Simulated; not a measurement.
# LiMnAs (P4/nmm): a series of runs

The runs below take LiMnAs through single point, equation of state, with LDA.

Program: an electronic-structure code. These are calculated values, not measurements. Logs are shortened: lines on timing, memory, paths and dates and some standing lists are left out, and cuts for length are marked.

## Step 1: Starting point

It takes space group P4/nmm (No. 129, tetragonal). Conventional cell: a = 4.263 Å, b = 4.263 Å, c = 6.179 Å, α = 90.00°, β = 90.00°, γ = 90.00°. Around As (site symmetry 4mm) lie 4 Mn at 2.60 Å and 4 Li at 2.66 Å. Mn (site symmetry -4m2) is surrounded by 4 As at 2.60 Å. Around Li (site symmetry -4m2) lie 4 As at 2.66 Å and 4 Li at 3.01 Å.

## Step 2: Single point, LDA, collinear spin, ferromagnetic start, 17.59 Å³/atom (volume scaled by 0.94)

File input.yaml:

```yaml
crystal:
  lattice:
    - [4.1759755815, 0.0, 0.0]
    - [0.0, 4.1759755815, 0.0]
    - [0.0, 0.0, 6.0528625658]
  atoms:
    - { symbol: As, position: [0.5, 0.0, 0.242] }
    - { symbol: As, position: [0.0, 0.5, 0.758] }
    - { symbol: Mn, position: [0.5, 0.5, 0.0], spin: 4.0 }
    - { symbol: Mn, position: [0.0, 0.0, 0.0], spin: 4.0 }
    - { symbol: Li, position: [0.5, 0.5, 0.5] }
    - { symbol: Li, position: [0.0, 0.0, 0.5] }
hamiltonian:
  xc: lda
  pseudopotentials: { kind: paw }
magnetization:
  spin_polarized: true
kpoints:
  mp_grid: { grid: [6, 6, 5] }
scf:
  occupations: { method: fermi_dirac, width: 0.05 }
output:
  forces: true
  stress: true
  eigenvalues: true
```

Potentials or basis: built-in PAW.

On the command line:

```sh
$ dft run input.yaml --threads 2 --pin off --max-ram 5120MiB --backend cpu --events-out ev --progress --plain --runs-dir out
```

What it wrote:

```text
Warning: RAYON_NUM_THREADS=2 ignored (pool sized by the plan → 2); use --threads N
Engine: dft, x86_64-unknown-linux-gnu
Pseudopotentials: kind: paw
Pseudopotential: As, paw, valence charge 15, recommended cutoff 420 eV (normal), As.paw
Pseudopotential: Mn, paw, valence charge 15, recommended cutoff 420 eV (normal), Mn.paw
Pseudopotential: Li, paw, valence charge 3, recommended cutoff 420 eV (normal), Li.paw
Functional definition: SPW92
  exchange = slater_x
  correlation = pw_c
Crystal: 6 atoms, lattice volume = 105.554 Å³
Basis set: ecut = 420 eV, 2061 PW (Γ)
Bands: 45, of which v1, the nominal top of the filled ones, is band 33 counted from 1 (32 counted from 0)
Symmetry: 16 space group operations
Space group: P4/nmm (ITA 129), of the structure as read, at distance tolerance 4.7e-5 Å
Magnetic group: BNS 129.411 (UNI 1071), of the structure as read, at distance tolerance 4.7e-5 Å
k-points: 30 of 180
Non-local potential: As, projectors of the file, l = 0: 2, l = 1: 2, l = 2: 3, l = 3: 1
Non-local potential: Mn, projectors of the file, l = 0: 3, l = 1: 2, l = 2: 3, l = 3: 1
Non-local potential: Li, projectors of the file, l = 0: 3, l = 1: 2, l = 2: 1
PAW form: soft (Blöchl's): semilocal exchange-correlation on the pseudo side does not see the compensation charge
PAW frozen core: As, regenerated for the run's functional, and the local potential with it (the file was generated under x = pbe(κ = 0.804, μ = 0.2195149727645171), c = pbe(β = 0.06672455060314922))
PAW frozen core: Mn, regenerated for the run's functional, and the local potential with it (the file was generated under x = pbe(κ = 0.804, μ = 0.2195149727645171), c = pbe(β = 0.06672455060314922))
PAW one-centre angular grid: As, 590 points (default); XC on 64 Gauss nodes
PAW one-centre angular grid: Mn, 590 points (default); XC on 64 Gauss nodes
PAW one-centre angular grid: Li, 110 points (default); XC on 64 Gauss nodes
Initial density: superposition of atomic densities (chi_scale 0.1, normalization cell, long waves kept (reshape's long-wave potential 0.03 eV rms))
Starting moments: Σ|m| = 8 μB on 2 of 6 sites
Initial wavefunctions: pseudopotential atomic-orbital guess
Functional: x = slater, c = lda
SCF iter   1: F=—  HF=-17632.734370 eV  |F-HF|=—  |Δ(HF+E_count)|=         —  Δρ=3.86e-2 (↑3.48e-2 ↓3.86e-2)  dr2=5.59e0  dr2_m=5.92e-2  M=7.395 μB ∫|m|=7.631 μB  β_m=0.30  ethr=3.10e-3  ⟨swp⟩=5.8  Hψ=9241  notcnv=0  defer=1
Mixer restart at iter 1: flushing history
preconditioner: auto → Kerker (q_TF=auto, 2.523 Å⁻¹)  [metal: Δε(μ)=0.005 eV  Ē_g=7.346 eV  σ=0.050 eV  W_gap=0.02  n_scr=28 (ndim 8)  ℏωp=18.4 eV  f_vac=0.000  D(μ)=5.07/eV (n_scr^D=36)]
spin=Collinear: Kerker preconditioning applied to the charge; magnetization (m = ρ↑ − ρ↓) channel mixes plain (no charge-response kernel on spin).
SCF iter   2: F=—  HF=-17633.515015 eV  |F-HF|=—  |Δ(HF+E_count)|=   7.81e-1  Δρ=2.90e-2 (↑1.10e-2 ↓2.90e-2)  dr2=1.75e0  dr2_m=1.87e-1  M=7.041 μB ∫|m|=7.328 μB  β_m=0.42  ethr=3.10e-3  ⟨swp⟩=2.6  Hψ=4566  notcnv=0  defer=232
SCF iter   3: F=—  HF=-17633.988234 eV  |F-HF|=—  |Δ(HF+E_count)|=   4.73e-1  Δρ=1.73e-2 (↑1.03e-2 ↓1.73e-2)  dr2=6.10e-1  dr2_m=1.34e-1  M=6.771 μB ∫|m|=7.099 μB  β_m=0.56  ethr=2.65e-3  ⟨swp⟩=2.1  Hψ=3617  notcnv=0  defer=230
SCF iter   4: F=—  HF=-17633.926837 eV  |F-HF|=—  |Δ(HF+E_count)|=   6.14e-2  Δρ=5.61e-3 (↑5.61e-3 ↓3.23e-3)  dr2=7.72e-2  dr2_m=1.84e-3  M=6.641 μB ∫|m|=6.987 μB  β_m=0.85  ethr=9.24e-4  ⟨swp⟩=2.7  Hψ=4163  notcnv=0  defer=225
SCF iter   5: F=—  HF=-17633.945831 eV  |F-HF|=—  |Δ(HF+E_count)|=         —  Δρ=4.03e-3 (↑4.03e-3 ↓1.48e-3)  dr2=1.96e-2  dr2_m=6.03e-3  M=6.870 μB ∫|m|=7.193 μB  β_m=0.85  ethr=1.17e-4  ⟨swp⟩=2.2  Hψ=5290  notcnv=0  defer=222
Mixer restart at iter 5: flushing history
SCF iter   6: F=—  HF=-17633.945423 eV  |F-HF|=—  |Δ(HF+E_count)|=   4.08e-4  Δρ=2.95e-3 (↑2.95e-3 ↓1.04e-3)  dr2=1.16e-2  dr2_m=1.10e-3  M=6.835 μB ∫|m|=7.162 μB  β_m=0.71  ethr=2.97e-5  ⟨swp⟩=2.0  Hψ=5115  notcnv=0  defer=222
SCF iter   7: F=—  HF=-17633.943766 eV  |F-HF|=—  |Δ(HF+E_count)|=   1.66e-3  Δρ=1.67e-3 (↑1.67e-3 ↓9.62e-4)  dr2=3.27e-3  dr2_m=1.42e-3  M=6.894 μB ∫|m|=7.215 μB  β_m=0.67  ethr=1.75e-5  ⟨swp⟩=2.0  Hψ=5289  notcnv=0  defer=226
SCF iter   8: F=—  HF=-17633.943334 eV  |F-HF|=—  |Δ(HF+E_count)|=   4.32e-4  Δρ=5.82e-4 (↑5.82e-4 ↓4.60e-4)  dr2=5.25e-4  dr2_m=2.04e-4  M=6.915 μB ∫|m|=7.235 μB  β_m=0.93  ethr=4.95e-6  ⟨swp⟩=1.2  Hψ=2713  notcnv=0  defer=226
SCF iter   9: F=—  HF=-17633.943255 eV  |F-HF|=—  |Δ(HF+E_count)|=   7.99e-5  Δρ=2.24e-4 (↑1.52e-4 ↓2.24e-4)  dr2=1.78e-4  dr2_m=2.19e-6  M=6.922 μB ∫|m|=7.242 μB  β_m=0.96  ethr=7.95e-7  ⟨swp⟩=2.0  Hψ=3283  notcnv=0  defer=226
SCF iter  10: F=—  HF=-17633.943275 eV  |F-HF|=—  |Δ(HF+E_count)|=   2.08e-5  Δρ=1.78e-4 (↑1.64e-4 ↓1.78e-4)  dr2=1.44e-5  dr2_m=2.66e-5  M=6.916 μB ∫|m|=7.237 μB  β_m=0.98  ethr=2.70e-7  ⟨swp⟩=2.3  Hψ=3677  notcnv=0  defer=226
SCF iter  11: F=—  HF=-17633.943286 eV  |F-HF|=—  |Δ(HF+E_count)|=   1.05e-5  Δρ=1.18e-4 (↑1.18e-4 ↓4.28e-5)  dr2=2.58e-5  dr2_m=1.66e-6  M=6.913 μB ∫|m|=7.234 μB  β_m=0.80  ethr=2.18e-8  ⟨swp⟩=2.1  Hψ=4354  notcnv=0  defer=226
SCF iter  12: F=—  HF=-17633.943277 eV  |F-HF|=—  |Δ(HF+E_count)|=   8.86e-6  Δρ=3.14e-5 (↑2.05e-5 ↓3.14e-5)  dr2=3.01e-6  dr2_m=4.74e-8  M=6.913 μB ∫|m|=7.234 μB  β_m=0.87  ethr=2.18e-8  ⟨swp⟩=2.0  Hψ=4133  notcnv=0  defer=226
SCF iter  13: F=—  HF=-17633.943277 eV  |F-HF|=—  |Δ(HF+E_count)|=   2.17e-7  Δρ=4.93e-6 (↑4.93e-6 ↓3.39e-6)  dr2=2.53e-8  dr2_m=1.19e-8  M=6.914 μB ∫|m|=7.235 μB  β_m=0.93  ethr=4.56e-9  ⟨swp⟩=1.9  Hψ=3229  notcnv=0  defer=226
SCF iter  14: F=-17633.943277 eV  HF=-17633.943277 eV  |F-HF|=1.35e-8  |Δ(HF+E_count)|=   1.01e-8  Δρ=2.04e-6 (↑9.14e-7 ↓2.04e-6)  dr2=1.65e-8  dr2_m=4.60e-10  M=6.914 μB ∫|m|=7.235 μB  ethr=3.84e-11  ⟨swp⟩=8.4  Hψ=11394  notcnv=0
SCF 1 converged in 14 iterations: F = -17633.943277 eV  dr2 = 1.65e-8
WARN: an SCF from antiferromagnetic starting moments (0.00, 0.00, -4.00, 4.00, 0.00, 0.00 Bohr magnetons, atom by atom) was not made, by what the run has read of turns of its moments that order reads lower: the deck asks for what bars it, or types moments that do (magnetization.spin_polarized, in the input reference, names some of the keys), or the run goes by scf.lower_state_search: light, the default, which as a rule tries one only behind a close that has lost an order of both signs, or on which an open d or half-filled 4f shell of a PAW file has lost a moment that was set nearer to Hund's than to what is left; or, under a Hubbard U, one that names an f shell that the input leaves bare beside given moments, or a larger moment for a shell of low spin that is given one. standard, with a start from the atoms, tries one behind each close (in a relaxation, ahead of its steps or at their end). To set out from that order, type those moments (crystal.atoms[].spin; where shells were raised to Hund's moment, beside crystal.symmetry.detect: false) under scf.lower_state_search: light. The bands of the close that named these starting moments, or of the one ahead of a search that led to it (under cold or Methfessel-Paxton smearing those of the Gaussian ahead of it) read a cost of -510.61 meV for the turn to them, carried on from a small turn (-510.61 by the pairs of d shells alone)
SCF converged after 14 iterations
Magnetization: 6.9138 μB (36.4569 up, 29.5431 down)
Absolute magnetization: 7.2348 μB (∫|ρ↑−ρ↓|, with the PAW one-centre terms)
Spin contamination: 0.1819 ħ² per cell (⟨S²⟩ above its minimum at these occupations)
Per-site moments (μB) at R_I (Å): [(-0.05426366510681712, 1.0521023185992204), (-0.054263665106816995, 1.0521023185992204), (3.2109528570340067, 1.0521023185992204), (3.2109528570340067, 1.0521023185992204), (0.021406674519464576, 1.07554246906407), (0.02140667451946442, 1.07554246906407)]
Free energy (F): -17633.943277 eV
Harris-Foulkes:  -17633.943277 eV  (|F-HF|=1.35e-8)
Internal energy: -17633.901310 eV  (E = F + TS)
E sigma→0 (E₀):  -17633.922294 eV
Entropy (-TS):   -0.041967 eV (-6.995 meV/atom)
Fermi energy:    8.439650 eV
--- Per-component energies (eV) ---
  E_band       = -1314.708649
  E_kinetic    = 857.456640
  E_local      = -9827.583267  (includes V_loc(G=0)·N_el)
  E_nonlocal   = -892.005271
  E_hartree    = 4600.822460
  E_xc         = -401.428272
  E_vxc        = -472.929061  (∫ρ·V_xc dr)
  E_paw        = -6038.489939  (= ΣΔE_a)
  E_vpaw       = -181.302577  (= ΣTr[D̂ρ^β])
  E_aug_tail   = 0.000045  (compensation charges beyond the density's cutoff)
  E_ewald      = -5937.592073
  E_core_change = 4.918366  (= ΣΔE_core)
  E_smearing   = -0.041967  (= −TS)
  E_closure    = 0.000000  (closes the sum)
  Σ components = -17633.943277   (vs F -17633.943277, Δ=0.00e0)
--- Forces (eV/Å), atoms counted from 1 ---
  atom   1  As     0.00000000     0.00000000    -1.22027335
  atom   2  As     0.00000000     0.00000000     1.22027335
  atom   3  Mn     0.00000000     0.00000000    -0.00000000
  atom   4  Mn     0.00000000     0.00000000     0.00000000
  atom   5  Li     0.00000000     0.00000000     0.00000000
  atom   6  Li     0.00000000     0.00000000     0.00000000
  max |Σ_I F_I| component: 4.16e-17 eV/Å
--- Stress (GPa, compression-positive) ---
       -8.265533       0.000000       0.000000
        0.000000      -8.265533       0.000000
        0.000000       0.000000      -7.148906
  P = ⅓ Tr σ = -7.8933 GPa (-78.933 kbar)
--- Band table (eV; the first three rows and the last of 60) ---
  k-point 0 ↑: bands = ["-71.5924", "-71.5815", "-40.8914", "-40.8788", "-40.6393", "-40.6393", "-40.5791", "-40.5791", "-36.8800", "-36.8583", "-26.9626", "-26.9619", "-26.9619", "-26.9618", "-26.9616", "-26.9616", "-26.9506", "-26.9505", "-26.9468", "-26.9463", "-3.3970", "-2.3355", "3.4272", "4.5774", "4.8015", "4.8015", "5.4695", "5.4695", "5.5176", "6.3630", "6.6700", "7.1114", "7.2110", "7.2110", "7.8169", "8.9781", "9.8819", "9.8819", "10.0784", "11.0463", "12.1057", "12.2615", "12.3346", "12.3346", "17.4571"]
[... 3 lines left out ...]
```

Wall time 9.8 s (2 threads of AMD EPYC 7B13 (Zen 3), shared host); peak memory 0.6 GiB.

What came out:

```
Free energy            : -17633.9433 eV
Pressure               : -7.9 GPa
Largest force          : 1.220 eV/Å
Band gap on the k mesh : none (metal or under the smearing width)
Net moment             : 6.91 μB per cell
Absolute moment        : 7.23 μB per cell
Site moments           : As -0.05; Mn +3.21; Li +0.02 μB
```

Caveat: the magnetic or orbital state may not be the lowest; only a ferromagnetic start was run, and an antiferromagnetic order may lie lower in energy; the PAW data sets come from PBE, with cores solved anew for the run's functional, which leaves a small shift of forces and pressure; forces of over 1 eV/Å show positions far from the minimum, so gaps and moduli don't describe the material at rest.

## Step 3: Single point, LDA, collinear spin, ferromagnetic start, 17.97 Å³/atom (volume scaled by 0.96)

Edit input.yaml of step 2 so:

```diff
@@ -2,5 +2,5 @@
   lattice:
-    - [4.1759755815, 0.0, 0.0]
-    - [0.0, 4.1759755815, 0.0]
-    - [0.0, 0.0, 6.0528625658]
+    - [4.2053848291, 0.0, 0.0]
+    - [0.0, 4.2053848291, 0.0]
+    - [0.0, 0.0, 6.0954897629]
   atoms:
```

Potentials or basis: built-in PAW.

On the command line:

```sh
$ dft run input.yaml --threads 2 --pin off --max-ram 5120MiB --backend cpu --events-out ev --progress --plain --runs-dir out
```

Wall time 9.9 s (2 threads of AMD EPYC 7B13 (Zen 3), shared host); peak memory 0.58 GiB.

The run converged. Its results:

- Free energy: -17633.8326 eV
- Pressure: -7.9 GPa
- Largest force: 1.165 eV/Å
- Band gap on the k mesh: none (metal or under the smearing width)
- Net moment: 7.28 μB per cell
- Absolute moment: 7.57 μB per cell
- Site moments: As -0.05; Mn +3.36; Li +0.02 μB

Caveat: the magnetic or orbital state may not be the lowest; only a ferromagnetic start was run, and an antiferromagnetic order may lie lower in energy; the PAW data sets come from PBE, with cores solved anew for the run's functional, which leaves a small shift of forces and pressure; forces of over 1 eV/Å show positions far from the minimum, so gaps and moduli don't describe the material at rest.

## Step 4: Single point, LDA, collinear spin, ferromagnetic start, 18.34 Å³/atom (volume scaled by 0.98)

Edit input.yaml of step 3 so:

```diff
@@ -2,5 +2,5 @@
   lattice:
-    - [4.2053848291, 0.0, 0.0]
-    - [0.0, 4.2053848291, 0.0]
-    - [0.0, 0.0, 6.0954897629]
+    - [4.2343883997, 0.0, 0.0]
+    - [0.0, 4.2343883997, 0.0]
+    - [0.0, 0.0, 6.1375289518]
   atoms:
```

On the command line:

```sh
$ dft run input.yaml --threads 2 --pin off --max-ram 5120MiB --backend cpu --events-out ev --progress --plain --runs-dir out
```

It took 9.7 s on 2 threads of AMD EPYC 7B13 (Zen 3), shared host; peak memory 0.6 GiB.

It converged, with:

```yaml
Free_energy: -17633.7211 eV
Pressure: -8.0 GPa
Largest_force: 1.140 eV/Å
Band_gap_on_the_k_mesh: none (metal or under the smearing width)
Net_moment: 7.57 μB per cell
Absolute_moment: 7.82 μB per cell
Site_moments: As -0.04; Mn +3.48; Li +0.03 μB
```

Caveat: the magnetic or orbital state may not be the lowest; only a ferromagnetic start was run, and an antiferromagnetic order may lie lower in energy; the PAW data sets come from PBE, with cores solved anew for the run's functional, which leaves a small shift of forces and pressure; forces of over 1 eV/Å show positions far from the minimum, so gaps and moduli don't describe the material at rest.

## Step 5: Single point, LDA, collinear spin, ferromagnetic start, 18.72 Å³/atom

Edit input.yaml of step 4 so:

```diff
@@ -2,5 +2,5 @@
   lattice:
-    - [4.2343883997, 0.0, 0.0]
-    - [0.0, 4.2343883997, 0.0]
-    - [0.0, 0.0, 6.1375289518]
+    - [4.263, 0.0, 0.0]
+    - [0.0, 4.263, 0.0]
+    - [0.0, 0.0, 6.179]
   atoms:
```

On the command line:

```sh
$ dft run input.yaml --threads 2 --pin off --max-ram 5120MiB --backend cpu --events-out ev --progress --plain --runs-dir out
```

It took 9.6 s on 2 threads of AMD EPYC 7B13 (Zen 3), shared host; peak memory 0.61 GiB.

The run converged. Its results:

```
Free energy            : -17633.6068 eV
Pressure               : -8.2 GPa
Largest force          : 1.120 eV/Å
Band gap on the k mesh : none (metal or under the smearing width)
Net moment             : 7.81 μB per cell
Absolute moment        : 8.03 μB per cell
Site moments           : As -0.03; Mn +3.57; Li +0.03 μB
```

Caveat: the magnetic or orbital state may not be the lowest; only a ferromagnetic start was run, and an antiferromagnetic order may lie lower in energy; the PAW data sets come from PBE, with cores solved anew for the run's functional, which leaves a small shift of forces and pressure; forces of over 1 eV/Å show positions far from the minimum, so gaps and moduli don't describe the material at rest.

## Step 6: Single point, LDA, collinear spin, ferromagnetic start, 19.09 Å³/atom (volume scaled by 1.02)

Edit input.yaml of step 5 so:

```diff
@@ -2,5 +2,5 @@
   lattice:
-    - [4.263, 0.0, 0.0]
-    - [0.0, 4.263, 0.0]
-    - [0.0, 0.0, 6.179]
+    - [4.2912326109, 0.0, 0.0]
+    - [0.0, 4.2912326109, 0.0]
+    - [0.0, 0.0, 6.2199217224]
   atoms:
```

Potentials or basis: built-in PAW.

On the command line:

```sh
$ dft run input.yaml --threads 2 --pin off --max-ram 5120MiB --backend cpu --events-out ev --progress --plain --runs-dir out
```

Wall time 9.8 s (2 threads of AMD EPYC 7B13 (Zen 3), shared host); peak memory 0.58 GiB.

It converged, with:

```
Free energy            : -17633.4906 eV
Pressure               : -8.3 GPa
Largest force          : 1.090 eV/Å
Band gap on the k mesh : none (metal or under the smearing width)
Net moment             : 8.07 μB per cell
Absolute moment        : 8.25 μB per cell
Site moments           : As -0.02; Mn +3.67; Li +0.03 μB
```

Caveat: the magnetic or orbital state may not be the lowest; only a ferromagnetic start was run, and an antiferromagnetic order may lie lower in energy; the PAW data sets come from PBE, with cores solved anew for the run's functional, which leaves a small shift of forces and pressure; forces of over 1 eV/Å show positions far from the minimum, so gaps and moduli don't describe the material at rest.

## Step 7: Single point, LDA, collinear spin, ferromagnetic start, 19.46 Å³/atom (volume scaled by 1.04)

Edit input.yaml of step 6 so:

```diff
@@ -2,5 +2,5 @@
   lattice:
-    - [4.2912326109, 0.0, 0.0]
-    - [0.0, 4.2912326109, 0.0]
-    - [0.0, 0.0, 6.2199217224]
+    - [4.3190985385, 0.0, 0.0]
+    - [0.0, 4.3190985385, 0.0]
+    - [0.0, 0.0, 6.2603119562]
   atoms:
```

On the command line:

```sh
$ dft run input.yaml --threads 2 --pin off --max-ram 5120MiB --backend cpu --events-out ev --progress --plain --runs-dir out
```

Run time: 9.2 s. Hardware: 2 threads of AMD EPYC 7B13 (Zen 3), shared host; peak memory 0.6 GiB.

The run converged. Its results:

```yaml
Free_energy: -17633.3732 eV
Pressure: -8.4 GPa
Largest_force: 1.064 eV/Å
Band_gap_on_the_k_mesh: none (metal or under the smearing width)
Net_moment: 8.30 μB per cell
Absolute_moment: 8.45 μB per cell
Site_moments: As -0.02; Mn +3.76; Li +0.03 μB
```

Caveat: the magnetic or orbital state may not be the lowest; only a ferromagnetic start was run, and an antiferromagnetic order may lie lower in energy; the PAW data sets come from PBE, with cores solved anew for the run's functional, which leaves a small shift of forces and pressure; forces of over 1 eV/Å show positions far from the minimum, so gaps and moduli don't describe the material at rest.

## Step 8: Single point, LDA, collinear spin, ferromagnetic start, 19.84 Å³/atom (volume scaled by 1.06)

Edit input.yaml of step 7 so:

```diff
@@ -2,5 +2,5 @@
   lattice:
-    - [4.3190985385, 0.0, 0.0]
-    - [0.0, 4.3190985385, 0.0]
-    - [0.0, 0.0, 6.2603119562]
+    - [4.346609462, 0.0, 0.0]
+    - [0.0, 4.346609462, 0.0]
+    - [0.0, 0.0, 6.3001876297]
   atoms:
```

On the command line:

```sh
$ dft run input.yaml --threads 2 --pin off --max-ram 5120MiB --backend cpu --events-out ev --progress --plain --runs-dir out
```

Run time: 9.3 s. Hardware: 2 threads of AMD EPYC 7B13 (Zen 3), shared host; peak memory 0.61 GiB.

It converged, with:

- Free energy: -17633.2534 eV
- Pressure: -8.7 GPa
- Largest force: 1.056 eV/Å
- Band gap on the k mesh: none (metal or under the smearing width)
- Net moment: 8.46 μB per cell
- Absolute moment: 8.59 μB per cell
- Site moments: As -0.01; Mn +3.83; Li +0.03 μB

Caveat: the magnetic or orbital state may not be the lowest; only a ferromagnetic start was run, and an antiferromagnetic order may lie lower in energy; the PAW data sets come from PBE, with cores solved anew for the run's functional, which leaves a small shift of forces and pressure; forces of over 1 eV/Å show positions far from the minimum, so gaps and moduli don't describe the material at rest.

## Step 9: Equation of state, LDA, collinear spin, ferromagnetic start

Potentials or basis: built-in PAW.

This step only gathers the single runs of the series.

Results:

```yaml
Equilibrium_volume: outside the volumes run
```

Energy against volume, from the lowest point:
| volume (Å³/atom) | energy (meV/atom) |
| --- | --- |
| 17.592 | 0.00 |
| 17.967 | 18.44 |
| 18.341 | 37.03 |
| 18.715 | 56.08 |
| 19.090 | 75.45 |
| 19.464 | 95.01 |
| 19.838 | 114.98 |
